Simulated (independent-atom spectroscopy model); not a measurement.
# Data sheet for Cs₂NaInF₆ from an independent-atom model

Density 4.869 g/cm³ (from a cell in the Crystallography Open Database); formula mass 518 g/mol; mass fractions Cs 51.4 %, Na 4.4 %, In 22.2 %, F 22.0 %.

**Photon attenuation.** Calculated by the mixture rule from the Elam, Ravel and Sieber tables (narrow beam).

```csv
hν (keV),μ/ρ (cm²/g),half-value layer (mm),photo (%),coherent (%),incoherent (%)
3.06,610.5,0.00233,99.2,0.8,0.0
15,41.97,0.0339,96.4,3.4,0.2
17.48,27.79,0.0512,95.4,4.2,0.3
30,13.77,0.103,95.1,4.1,0.8
100,1.488,0.957,86.6,5.5,7.9
122.1,0.9014,1.58,81.0,6.3,12.6
300,0.1584,8.99,36.2,6.9,56.9
347,0.1326,10.7,29.1,6.2,64.6
356,0.1288,11.1,28.0,6.1,65.9
424,0.1079,13.2,21.1,5.2,73.7
```

**Electron mean free paths.** Computed with TPP-2M (inelastic) and free-atom Dirac partial waves (elastic, transport); the effective attenuation length for overlayers is L = λ(1 − 0.738 ω) with albedo ω = λ/(λ + λ_tr). The TPP-2M gap parameter is set to 0, which shortens the paths if the solid is an insulator. Both formulas are extrapolated above 2 keV.

TPP-2M valence count per formula unit: 48; free-electron plasmon energy 19.4 eV.

```csv
energy (eV),inelastic λ (nm),elastic (nm),transport (nm),albedo,attenuation length (nm)
100,0.506,0.430,0.927,0.353,0.374
200,0.687,0.572,1.58,0.303,0.533
1000,2.04,1.30,7.63,0.211,1.73
1200,2.35,1.45,9.60,0.197,2.01
1400,2.65,1.58,11.7,0.185,2.29
4680,7.04,3.37,62.2,0.102,6.51
5000,7.44,3.51,68.4,0.098,6.90
6220,8.93,4.07,95.3,0.086,8.37
```

**X-ray fluorescence.** Calculated with the Sherman equation for a thick sample under monochromatic light: primary fluorescence only, ideal detector. Only a fixed set of main lines is modelled (Kα, Kβ; from Sc Lℓ, Lη, Lα, Lβ1-4,6,15, Lγ1-3; from Gd Mα and Mβ, which are rough), and Siegbahn partners within 80 eV are merged at their weighted mean. Lines under 1 keV or 0.3 % are left out.

Conditions: 15 keV photons, incidence 60°, take-off 40° from the surface.

```csv
energy (keV),assignment,relative intensity,depth (μm)
2.905,In Lℓ,0.66,1.8
3.286,"In Lα1,2",23.9,2.4
3.487,In Lβ1,11.6,2.8
3.559,"In Lβ3,4",5.7,3.0
3.714,"In Lβ2,15",3.5,3.3
3.795,Cs Lℓ,3.6,2.5
3.922,In Lγ1,1.2,2.6
4.142,Cs Lη,1.6,2.6
4.160,"In Lγ2,3",0.97,2.6
4.285,"Cs Lα1,2",100.0,2.6
4.620,Cs Lβ1,68.8,3.1
4.690,"Cs Lβ3,4",39.1,3.3
4.781,Cs Lβ6,1.1,3.4
4.935,"Cs Lβ2,15",21.2,3.7
5.281,Cs Lγ1,8.9,2.6
5.549,"Cs Lγ2,3",6.5,2.4
```

The depth is the 1/e sampling depth of each line in this geometry.
